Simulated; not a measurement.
**LiMnO₂ (P3m1): couplings from the magnetic force theorem**

The source of the geometry is a structure from the Materials Project; atoms and cell stay fixed.

Settings: LDA, 10×10×5 k mesh, Fermi–Dirac smearing of 0.05 eV. PAW means the program on its default frozen-core files. Site moments are integrated in spheres about the atoms.

The input and its command:

```yaml
crystal:
  lattice:
    - [2.8734306841, 0.0, 0.0]
    - [-1.436715342, 2.4884639684, 0.0]
    - [0.0, 0.0, 5.1433220014]
  atoms:
    - { symbol: Li, position: [0.0, 0.0, 0.418317] }
    - { symbol: Mn, position: [0.3333333333, 0.6666666667, 0.981421], spin: 1.7 }
    - { symbol: O, position: [0.6666666667, 0.3333333333, 0.206836] }
    - { symbol: O, position: [0.0, 0.0, 0.784827] }
magnetization:
  spin_polarized: true
kpoints:
  mp_grid: { grid: [10, 10, 5] }
  band_path:
    path:
      - [0.0, 0.0, 0.0]
      - [0.5, 0.0, 0.0]
      - [0.3333333333, 0.3333333333, 0.0]
      - [0.0, 0.0, 0.0]
      - [0.0, 0.0, 0.5]
      - [0.5, 0.0, 0.5]
      - [0.3333333333, 0.3333333333, 0.5]
      - [0.0, 0.0, 0.5]
      - [0.5, 0.0, 0.5]
    npoints: 8
scf:
  occupations: { method: fermi_dirac, width: 0.05 }
  lower_state_search: "off"
hamiltonian:
  xc: lda
  pseudopotentials: { kind: paw }
output:
  eigenvalues: false
  eigenstates:
    nscf_kmesh: { grid: [10, 10, 5] }
    top_band: c39
    exchange_couplings: { magnetic: [{ species: Mn }] }
```

Command: `dft run input.yaml --threads 2 --pin off --max-ram 6144MiB --backend cpu --events-out ev --progress --plain --runs-dir out`

Site moments (μB): Li1 0.00, Mn2 1.72, O3 0.03, O4 -0.01. Cell moment 2.00 μB.

Couplings come from the force theorem (directions of the magnetic atoms constrained, all else relaxed) on a 10×10×5 mesh, with E = −Σ J e_i·e_j over ordered pairs of unit vectors, so positive J favours parallel moments.

```tsv
pair	count	J PAW (meV)
Mn2–Mn at 2.87 Å	6	+9.94
Mn2–Mn at 4.98 Å	6	-0.53
Mn2–Mn at 5.14 Å	2	-0.09
Mn2–Mn at 5.75 Å	6	+1.69
Mn2–Mn at 5.89 Å	12	-0.02
Mn2–Mn at 7.16 Å, set 1	6	0.00
Mn2–Mn at 7.16 Å, set 2	6	-0.01
Mn2–Mn at 7.60 Å	12	-0.06
Mn2–Mn at 7.71 Å	12	+0.02
Mn2–Mn at 8.62 Å	6	-0.05
Mn2–Mn at 9.18 Å	24	0.00
Mn2–Mn at 9.95 Å	6	+0.05
```

Pairs at one distance with different couplings are listed as sets.

The program reports that this state isn't the lowest of its own couplings. The gain of the softest rotation is smaller than what its band sum leaves out of a whole turn, though, so more bands could change its sign.

The couplings come from one mesh, and their convergence in k wasn't tested.

They shouldn't be read as transferable Heisenberg parameters: they are taken about a state that they themselves reject, with itinerant moments.

The PAW files were made with PBE; the program remakes their cores once for the run's functional and then keeps them frozen. The runs typed with the search for lower states off end where their start leads. The magnetic state is the one that this cell and start allow. It needn't be the compound's measured order, which may need a larger cell or be absent.

Time and hardware: the run behind this (4 atoms in its input) took 3.3 min of wall time on 2 threads of Intel Xeon at 2.5 GHz (Skylake/Cascade Lake), with a peak memory of 0.92 GiB. The host was shared, so the time is rough. The program was a development build.
